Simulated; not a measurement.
The geometry is COD entry 1011070, unchecked; take it as a test cell. It is an old determination, and later ones may differ. The listed cell was then made from it by scaling, straining or moving an atom.

An input for HgBr: DFT, PBEsol, PAW with the program's default frozen-core files, scalar-relativistic. The PAW files were made with PBE; their cores are remade for this functional.

Command: `dft run input.yaml --threads 1 --pin off --max-ram 4096MiB --backend cpu --events-out ev --progress --plain --runs-dir out` The run took 9.9 s on 1 thread of Arm Neoverse V1, with other jobs on the host, peak memory 0.49 GiB.

```yaml
crystal:
  lattice:
    - [-2.3377409206, 2.3377409206, 5.5784718965]
    - [2.3377409206, -2.3377409206, 5.5784718965]
    - [2.3377409206, 2.3377409206, -5.5784718965]
  atoms:
    - { symbol: Hg, position: [0.108, 0.108, 0.0] }
    - { symbol: Hg, position: [0.892, 0.892, 0.0] }
    - { symbol: Br, position: [0.358, 0.358, 0.0] }
    - { symbol: Br, position: [0.642, 0.642, 0.0] }
kpoints:
  mp_grid: { grid: [7, 7, 7] }
scf:
  occupations: { method: fermi_dirac, width: 0.02 }
hamiltonian:
  xc: pbesol
  pseudopotentials: { kind: paw }
output:
  forces: true
  stress: true
  eigenvalues: true
  efg: { contact_densities: true }
```

Set-up and iterations as logged by the program (the results part is left out, to be predicted):

```
Engine: dft
Pseudopotentials: kind: paw
Pseudopotential: Hg, paw, valence charge 20, recommended cutoff 420 eV (normal)
Pseudopotential: Br, paw, valence charge 7, recommended cutoff 420 eV (normal)
Functional definition: PBEsol
  exchange = pbesol_x
  correlation = pbesol_c
Crystal: 4 atoms, lattice volume = 121.946 Å³
Basis set: ecut = 420 eV, 2371 PW (Γ), exchange–correlation on 90×90×90 points (8 copies of the dense FFT grid, shifted against one another)
Bands: 33, of which v1, the nominal top of the filled ones, is band 27 counted from 1 (26 counted from 0)
Symmetry: 16 space group operations
Space group: I4/mmm (ITA 139), of the structure as read, at distance tolerance 5.0e-5 Å
k-points: 40 of 343
Non-local potential: Hg, projectors of the file, l = 0: 3, l = 1: 2, l = 2: 2, l = 3: 1
Non-local potential: Br, projectors of the file, l = 0: 2, l = 1: 2, l = 2: 2
PAW form: soft (Blöchl's): semilocal exchange-correlation on the pseudo side does not see the compensation charge
PAW frozen core: Hg, regenerated for the run's functional, and the local potential with it (the file was generated under x = pbe(κ = 0.804, μ = 0.2195149727645171), c = pbe(β = 0.06672455060314922))
PAW frozen core: Br, regenerated for the run's functional, and the local potential with it (the file was generated under x = pbe(κ = 0.804, μ = 0.2195149727645171), c = pbe(β = 0.06672455060314922))
PAW one-centre angular grid: Hg, 590 points (default); XC on 64 Gauss nodes
PAW one-centre angular grid: Br, 110 points (default); XC on 64 Gauss nodes
Initial density: superposition of atomic densities (neutral atoms: chi_scale 0, normalization atom), corrected by the library's trained network
Initial wavefunctions: pseudopotential atomic-orbital guess
Functional: x = pbesol(κ = 0.804, μ = 0.12345679012345678), c = pbesol(β = 0.046)
SCF iter   1: F=—  HF=-32810.119333 eV  |F-HF|=—  |Δ(HF+E_count)|=         —  Δρ=2.65e-3  dr2=1.11e-2  ethr=1.77e-3  ⟨swp⟩=7.5  Hψ=6296  notcnv=0
SCF iter   2: F=—  HF=-32810.116367 eV  |F-HF|=—  |Δ(HF+E_count)|=   2.97e-3  Δρ=1.34e-3  dr2=3.21e-3  ethr=2.05e-5  ⟨swp⟩=2.1  Hψ=2507  notcnv=0  defer=58
SCF iter   3: F=—  HF=-32810.115845 eV  |F-HF|=—  |Δ(HF+E_count)|=   5.22e-4  Δρ=3.44e-4  dr2=1.74e-4  ethr=5.94e-6  ⟨swp⟩=2.0  Hψ=2190  notcnv=0  defer=19
automatic band count: iteration 3 solves 32 bands in place of 33: the levels show a gap, and the empty bands left out lie too high to hold charge; the band table lists the bands solved (type scf.n_extra_bands for more)
SCF iter   4: F=—  HF=-32810.115834 eV  |F-HF|=—  |Δ(HF+E_count)|=   1.08e-5  Δρ=1.27e-4  dr2=2.21e-5  ethr=3.23e-7  ⟨swp⟩=2.0  Hψ=2017  notcnv=0  defer=19
SCF iter   5: F=—  HF=-32810.115827 eV  |F-HF|=—  |Δ(HF+E_count)|=   7.71e-6  Δρ=3.69e-5  dr2=3.62e-6  ethr=4.10e-8  ⟨swp⟩=2.2  Hψ=1854  notcnv=0  defer=19
SCF iter   6: F=—  HF=-32810.115830 eV  |F-HF|=—  |Δ(HF+E_count)|=   3.79e-6  Δρ=9.31e-6  dr2=1.32e-7  ethr=6.70e-9  ⟨swp⟩=2.0  Hψ=2018  notcnv=0  defer=19
SCF iter   7: F=-32810.115831 eV  HF=-32810.115831 eV  |F-HF|=7.20e-9  |Δ(HF+E_count)|=   2.67e-7  Δρ=1.66e-6  dr2=4.27e-9  ethr=1.85e-10  ⟨swp⟩=7.2  Hψ=5093  notcnv=0
```

Problem. What pressure will this run report?

Solution. -0.22 GPa (positive in compression).

Problem. How large will the largest force be?

Solution. 3.259 eV/Å.
